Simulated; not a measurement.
# InPd: the effect of functional

InPd:

```
In Pd
1.0
     3.31494    0.00000    0.00000
     0.00000    3.31494    0.00000
     0.00000    0.00000    3.31494
In Pd
1 1
Direct
  0.00000 0.00000 0.00000
  0.50000 0.50000 0.50000
```

The cell comes from a database or a generator and needn't be the stable form of this composition.

The cell isn't the ideal one: volume scaled by 1.04.

Alike in all runs:

| Item | Value |
| --- | --- |
| Program | unnamed code |
| Task | single point |
| Potentials or basis | all-electron LAPW, scalar-relativistic |
| Cutoff | 243 eV (chosen from the basis error) |
| Basis error allowed | 0.001 eV/atom |
| k mesh | 8 × 8 × 8 |
| Occupations | fermi-dirac, width 0.05 eV |
| Spin | no spin polarisation |

Q: One run gave: pressure -10.9 GPa. Which functional did it use?
A. LDA
B. PBEsol
C. r2SCAN

A: A.

```tsv
functional	pressure (GPa)
LDA	-10.9
PBEsol	-7.3
r2SCAN	-5.1
```

Runs at the PBE level aren't shown here.

Wall time of the runs with 2 atoms in the input: LDA single point, 21 s; PBEsol single point, 21 s; r2SCAN single point, 26 s. They ran on one thread of Arm Neoverse N1. This isn't a like-for-like benchmark. The hosts were shared, so the times are rough. The program was a development build.
